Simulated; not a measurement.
A crystal relaxed with r2SCAN has space group R-3m:H (No. 166) and a = 2.986 Å, c = 29.206 Å.

```
atom  site       x       y       z
  Mg    6c  0.0000  0.0000  0.7503
  Mg    3b  0.6667  0.3333  0.8333
  Xx    3a  0.0000  0.0000  0.0000
   O    6c  0.0000  0.0000  0.8748
   O    6c  0.6667  0.3333  0.9570
```

With r2SCAN the valence top lies at T and the conduction bottom at Γ, 4.12 eV higher; the smallest vertical gap, at Γ, is 4.14 eV. The HSE06 gap is indirect, 5.19 eV (T to Γ), below the direct gap of 5.23 eV at Γ. The PBE gap is indirect, 3.39 eV (T to Γ), below the direct gap of 3.41 eV at Γ. Meshes: r2SCAN 10×10×10, HSE06 6×6×6, PBE 10×10×10.

Question: Which element is Xx?
A. Hg
B. Zn
C. Cd

Answer: B. Xx is Zn: Mg₃ZnO₄ (R-3m) from a database of computed structures. Mg has 6 O at 2.09–2.11 Å; Mg has 6 O at 2.11 Å; Zn has 6 O at 2.13 Å; O has 6 Mg at 2.11 Å; O has 3 Mg at 2.09 Å and 3 Zn at 2.13 Å.

Calculated for a static, non-magnetic cell.

Run times: 6 timed runs behind this (inputs of 8 atoms) took 7.5 s to 2.8 min of wall time each (median 25 s), on 4 threads of Arm Neoverse V2. For example: PBE band structure, 7.5 s; HSE06 single point, 2.8 min. This isn't a like-for-like benchmark. The hosts were shared, and the program was a development build.
